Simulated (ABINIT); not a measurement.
Crystal: AlPt3.

```
Pt Al
1.0
     3.88993    0.00000    0.00000
     0.00000    3.88993    0.00000
     0.00000    0.00000    3.88993
Pt Al
3 1
Direct
  0.50000 0.00000 0.50000
  0.50000 0.50000 0.00000
  0.00000 0.50000 0.50000
  0.00000 0.00000 0.00000
```

The cell comes from a database or a generator and needn't be the stable form of this composition.

Base run:

| Item | Value |
| --- | --- |
| Program | ABINIT 10.8.3 (patched build) |
| Functional | LDA |
| Potentials or basis | JTH PAW PBE v2.0 |
| Cutoff | 517 eV |
| k mesh | 7 × 7 × 7 |
| Occupations | fermi-dirac, width 0.05 eV |
| Spin | no spin polarisation |

Its results: band gap on the k mesh none (metal or under the smearing width); pressure -6.5 GPa.

Problem. After a change of settings the same cell gave: band gap on the k mesh none (metal or under the smearing width); pressure -3.8 GPa. Which change was it?
A. functional from LDA to AM05
B. functional from LDA to RPBE
C. functional from LDA to PW91
D. functional from LDA to revPBE

Solution. A.

AM05 binds less tightly than LDA, so the same cell stands under more pressure.

Caveats: the PAW data sets were made with another functional, which shifts forces and pressure a little.

Runs at the PBE level aren't shown here.

Cost: 8 timed runs behind this (inputs of 4 atoms) took 30 to 48 s of wall time each (median 40 s), on one thread of Arm Neoverse V1. Among them: LDA single point, 30 s; revPBE single point, 39 s; RPBE single point, 40 s; AM05 single point, 46 s; PW91 single point, 47 s; PBEsol single point, 48 s. Each time covers all that its run computed. The hosts were shared with other jobs, which can slow a run.
